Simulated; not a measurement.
Input and output of a zone-centre phonon calculation by perturbation theory on a 12-atom cell of TaNO (C2/m) from a materials database (PBEsol). Cell and atoms come from a relaxation with PBEsol.

input.yaml:
```yaml
crystal:
  lattice:
    - [6.5216935532, -1.9301656531, 0.0032876675]
    - [6.5216935532, 1.9301656531, 0.0032876675]
    - [-2.0322579037, 0.0, 6.3768117777]
  atoms:
    - { symbol: Ta, position: [0.6025021841, 0.6025021841, 0.2054432684] }
    - { symbol: Ta, position: [0.3974978159, 0.3974978159, 0.7945567316] }
    - { symbol: Ta, position: [0.3104549395, 0.3104549395, 0.1947025731] }
    - { symbol: Ta, position: [0.6895450605, 0.6895450605, 0.8052974269] }
    - { symbol: "N", position: [0.7588581267, 0.7588581267, 0.1474313509] }
    - { symbol: "N", position: [0.2411418733, 0.2411418733, 0.8525686491] }
    - { symbol: "N", position: [0.4457197143, 0.4457197143, 0.1377111656] }
    - { symbol: "N", position: [0.5542802857, 0.5542802857, 0.8622888344] }
    - { symbol: O, position: [0.6411570537, 0.6411570537, 0.5059768833] }
    - { symbol: O, position: [0.3588429463, 0.3588429463, 0.4940231167] }
    - { symbol: O, position: [0.8649537692, 0.8649537692, 0.7907173231] }
    - { symbol: O, position: [0.1350462308, 0.1350462308, 0.2092826769] }
kpoints:
  mp_grid: { grid: [6, 6, 4] }
hamiltonian:
  xc: pbesol
scf:
  occupations: { method: fixed }
phonons:
  method: dfpt
  dielectric: true
  qpoints: [[0, 0, 0]]
  rigid_motions: translations
```

Wall time 95 s on 1 × NVIDIA H100 80GB HBM3 with 2 threads of AMD EPYC 7R13 Processor (Zen 3), on a shared host, load about 1.3 per core; peak host memory 5.2 GiB.

The log, with set-up remarks and timings taken out:
```
Functional definition: PBEsol
Crystal: 12 atoms, lattice volume = 160.568 Å³
Basis set: ecut = 420 eV, 3137 PW (Γ)
Bands: 60, of which v1, the nominal top of the filled ones, is band 48 counted from 1 (47 counted from 0)
Symmetry: 4 space group operations
k-points: 76 of 144 (irreducible under 1 space group operation, time reversal used)
preconditioner: auto → Resta (q_TF=auto, 2.504 Å⁻¹)  ε∞=6.2  [insulator: Δε(μ)=2.098 eV  ℏωp=23.4 eV]
SCF 1 converged in 13 iterations: F = -42996.682387 eV  dr2 = 4.66e-11
SCF 1 converged in 6 iterations: F = -42996.485880 eV  dr2 = 3.12e-8
WARN: field response: ε∞ stands inside a basis, on 8×8×6 points; the force constants stand on the 6×6×4 k-mesh, whose period is 13.48 times the interband length at k = (0.0000, 0.0000, -0.5000), direct gap 2.558 eV, under 14 […]
SCF converged after 13 iterations
Free energy (F): -42996.682387 eV
Fermi energy:    9.153232 eV
--- Band table (eV; the first three rows and the last of 76) ---
  k-point 0: bands = […, 7.4361, 8.1523, 8.3090, 8.3351, 8.4221, 8.8570, 11.5269, 11.7595, 12.0282, 12.4241, …]
  k-point 1: bands = […, 7.6441, 7.7608, 8.1314, 8.3310, 8.4756, 8.7162, 11.3911, 11.9748, 12.1109, 12.5365, …]
  k-point 2: bands = […, 7.7567, 7.9359, 7.9595, 8.2153, 8.3265, 8.9164, 11.4742, 11.7441, 12.4630, 12.7447, …]
  k-point 75: bands = […, 7.6421, 7.7513, 8.0864, 8.6509, 8.6667, 8.8705, 11.6498, 12.0266, 12.5141, 12.6123, …]
--- Phonons (Γ-DFPT): 18 representative perturbations + reference ---
  Γ frequencies (cm⁻¹): 0.00 0.00 0.00 67.82 89.10 98.41 106.13 114.25 159.65 175.44 214.69 214.82 215.42 226.30 235.28 244.47 249.37 255.89 278.76 287.99 300.07 327.16 377.66 431.61 480.38 501.17 523.96 528.16 544.33 564.81 645.63 703.89 723.80 804.82 881.27 948.10
  ε∞ (high-frequency dielectric tensor):
        8.262604     0.000000    -0.076187
        0.000000     7.292020     0.000000
       -0.076187     0.000000     6.930059
  ε⁰ (static dielectric tensor: ions relaxed, cell fixed):
       35.505152     0.000000    -3.574795
        0.000000    34.498034     0.000000
       -3.574795     0.000000    38.944155
  ε⁰ − ε∞ (ionic part):
       27.242548     0.000000    -3.498607
        0.000000    27.206014     0.000000
       -3.498607     0.000000    32.014096
  Born effective charges Z* (e; rows j = field, columns β = displacement):
    site 0:
         7.64125    0.00000    0.46736
         0.00000    7.32209    0.00000
         0.30200    0.00000    7.69537
    site 1:
         7.64125    0.00000    0.46736
         0.00000    7.32209    0.00000
         0.30200    0.00000    7.69537
    site 2:
         7.14029    0.00000   -0.51354
         0.00000    6.87494    0.00000
        -0.62177    0.00000    7.24828
    site 3:
         7.14029    0.00000   -0.51354
         0.00000    6.87494    0.00000
        -0.62177    0.00000    7.24828
    site 4:
        -3.47844    0.00000   -0.31737
         0.00000   -5.89324    0.00000
         0.04666    0.00000   -2.53777
    site 5:
        -3.47844    0.00000   -0.31737
         0.00000   -5.89324    0.00000
         0.04666    0.00000   -2.53777
    site 6:
        -7.48635    0.00000    0.05371
         0.00000   -1.01557    0.00000
        -0.10553    0.00000   -3.00146
    site 7:
        -7.48635    0.00000    0.05371
         0.00000   -1.01557    0.00000
        -0.10553    0.00000   -3.00146
    site 8:
        -1.11220    0.00000    0.20387
         0.00000   -1.27811    0.00000
         0.17373    0.00000   -8.09123
    site 9:
        -1.11220    0.00000    0.20387
         0.00000   -1.27811    0.00000
         0.17373    0.00000   -8.09123
    site 10:
        -2.70456    0.00000    0.10598
         0.00000   -6.01011    0.00000
         0.20493    0.00000   -1.31320
    site 11:
        -2.70456    0.00000    0.10598
         0.00000   -6.01011    0.00000
         0.20493    0.00000   -1.31320
  ε∞ is read to err by 4.9e-2, Z* by 5.0e-2 e
  optical modes at Γ without the LO–TO term, one row a degenerate level:
      ω (cm⁻¹)  modes    IR ((D/Å)²/amu)
         67.82      1             0.0000
         89.10      1             0.0000
         98.41      1             2.7697
        106.13      1             0.0000
        114.25      1             0.0000
        159.65      1             0.0000
        175.44      1            15.5051
        214.69      1             0.0000
        214.82      1            39.3756
        215.42      1            19.3317
        226.30      1             0.0000
        235.28      1            73.0537
        244.47      1             0.0000
        249.37      1            12.6120
        255.89      1             0.0000
        278.76      1            59.0437
        287.99      1             9.1418
        300.07      1             0.0000
        327.16      1             0.0000
        377.66      1            91.7056
        431.61      1            18.7592
        480.38      1             0.0000
        501.17      1           199.8453
        523.96      1             0.0000
        528.16      1            68.2231
        544.33      1             0.0000
        564.81      1             0.0000
        645.63      1             1.2833
        703.89      1             0.0000
        723.80      1             0.0000
        804.82      1            84.6602
        881.27      1           108.3053
        948.10      1             0.0000
  optical modes at Γ + LO–TO along q̂ = [1.0000, 0.0000, 0.0000]:
      ω (cm⁻¹)  modes    IR ((D/Å)²/amu)
         67.82      1             0.0000
         89.10      1             0.0000
         98.41      1             2.7697
        106.13      1             0.0000
        114.25      1             0.0000
        159.65      1             0.0000
        186.29      1             0.5819
        214.69      1             0.0000
        214.82      1            39.3756
        226.30      1             0.0000
        228.61      1             1.0471
        235.82      1            74.0927
        244.47      1             0.0000
        251.61      1             8.6451
        255.89      1             0.0000
        287.99      1             9.1418
        300.07      1             0.0000
        327.16      1             0.0000
        344.37      1            64.6350
        393.79      1            36.0354
        444.54      1            20.7774
        480.38      1             0.0000
        501.17      1           199.8453
        523.96      1             0.0000
        544.33      1             0.0000
        564.81      1             0.0000
        628.43      1            57.3624
        645.63      1             1.2833
        703.89      1             0.0000
        723.80      1             0.0000
        804.82      1            84.6581
        948.10      1             0.0000
       1015.48      1           203.3644
  optical modes at Γ + LO–TO along q̂ = [0.0000, 1.0000, 0.0000]:
      ω (cm⁻¹)  modes    IR ((D/Å)²/amu)
         67.82      1             0.0000
         89.10      1             0.0000
        103.64      1             0.1196
        106.13      1             0.0000
        114.25      1             0.0000
        159.65      1             0.0000
        175.44      1            15.5051
        214.69      1             0.0000
        215.42      1            19.3317
        226.30      1             0.0000
        235.28      1            73.0537
        244.47      1             0.0000
        249.37      1            12.6120
        254.99      1             2.0681
        255.89      1             0.0000
        278.76      1            59.0437
        300.07      1             0.0000
        304.49      1             2.4665
        327.16      1             0.0000
        377.66      1            91.7056
        431.61      1            18.7592
        480.38      1             0.0000
        523.96      1             0.0000
        528.16      1            68.2231
        544.33      1             0.0000
        564.81      1             0.0000
        644.40      1             0.5805
        703.89      1             0.0000
        723.80      1             0.0000
        804.82      1            84.6602
        826.35      1           247.1809
        881.27      1           108.3053
        948.10      1             0.0000
  optical modes at Γ + LO–TO along q̂ = [0.0000, 0.0000, 1.0000]:
      ω (cm⁻¹)  modes    IR ((D/Å)²/amu)
         67.82      1             0.0000
         89.10      1             0.0000
         98.41      1             2.7697
        106.13      1             0.0000
        114.25      1             0.0000
        159.65      1             0.0000
        175.49      1            15.1218
        214.69      1             0.0000
        214.82      1            39.3756
        215.89      1            16.1410
        226.30      1             0.0000
        244.47      1             0.0000
        247.55      1             3.3152
        255.89      1             0.0000
        272.22      1            30.5638
        287.99      1             9.1418
        300.07      1             0.0000
        310.69      1            31.9223
        327.16      1             0.0000
        426.53      1             5.2065
        480.38      1             0.0000
        501.17      1           199.8453
        523.38      1            71.3942
        523.96      1             0.0000
        544.33      1             0.0000
        564.81      1             0.0000
        592.64      1            59.1333
        645.63      1             1.2833
        703.89      1             0.0000
        723.80      1             0.0000
        881.24      1           108.3008
        948.10      1             0.0000
        967.47      1           210.1006
```

The rows of the band table are 0: (0, 0, 0) = Γ, 1: (0, 0, 1/4), 2: (0, 0, -1/2), 75: (-1/2, -1/2, -1/2).

The zone-centre optical frequencies run from 68 to 948 cm⁻¹, none imaginary (the rest of the zone wasn't tested). With the long-range field the highest mode reaches 1015 cm⁻¹. By the program's warning the force constants, and with them frequencies and ε⁰, aren't converged on this mesh. The clamped-ion dielectric constant comes out as a tensor with principal values 6.93, 7.29, 8.27. With the ions relaxed, ε⁰ is a tensor with principal values 33.3, 34.5, 41.2. Born charges, averaged over directions: Ta +7.09 to +7.55, N -3.97 to -3.83, O -3.49 to -3.34 e. The program notes that the ground state's band table doesn't vouch for all the bands that the response reads.

Calculated for a static, non-magnetic cell.

No spin-orbit coupling is included; it can move band edges with weight on the heavy atoms by tenths of an eV.
